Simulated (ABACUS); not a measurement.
The system is HRh.

```
Rh H
1.0
     0.00000    2.01248    2.01248
     2.01248    0.00000    2.01248
     2.01248    2.01248    0.00000
Rh H
1 1
Cartesian
  0.0000 0.0000 0.0000
  2.0125 2.0125 2.0125
```

The cell comes from a database or a generator and needn't be the stable form of this composition.

* Program: ABACUS 3.10.1
* Task: single point
* Functional: PBE
* Potentials or basis: PseudoDojo NC SR 0.4.1 PBE standard
* Cutoff: 1361 eV
* Density cutoff: 5442 eV
* Basis: DZP LCAO (the cutoffs set its grid)
* k mesh: 11 × 11 × 11
* Occupations: fermi-dirac, width 0.05 eV
* Spin: no spin polarisation

On this cell: pressure 4.0 GPa; largest force zero by symmetry; band gap on the k mesh none (metal or under the smearing width).

The same run follows on a disturbed copy (atoms moved at random, drawn with an rms of 0.05 Å):

```xyz
2
Lattice="0.0000 2.0125 2.0125 2.0125 0.0000 2.0125 2.0125 2.0125 0.0000" Properties=species:S:1:pos:R:3 pbc="T T T"
Rh   -0.0769   -0.0207   -0.0289
H     2.0463    1.9910    2.0233
```

**Question.** What does the disturbed cell give?

**Answer.** The energy (extrapolated to zero smearing) moves by +1.9 meV/atom; pressure 4.5 GPa; largest force 0.076 eV/Å; band gap on the k mesh none (metal or under the smearing width).

Forces in eV/Å, atoms in the order of the input:
```
Rh   0.073  0.000  0.020
H   -0.073  0.000 -0.020
```

Stress tensor (GPa, compression positive):
```
 5.11  0.00 -0.08
 0.00  4.16  0.00
-0.08  0.00  4.28
```

Caveats: the atomic orbitals were generated for these runs and aren't a published set; the basis of atomic orbitals isn't converged, which shifts pressures, moduli and gaps.

Time and hardware: of two timed runs behind this (PBE single point; inputs of 2 atoms), the shorter took 4.7 s of wall time and the longer 10 s, on 4 MPI ranks of AMD EPYC 7B13 (Zen 3). Launch command: `OMP_NUM_THREADS=1 mpirun -np 4 abacus > log`. The hosts were shared, so the times are rough.
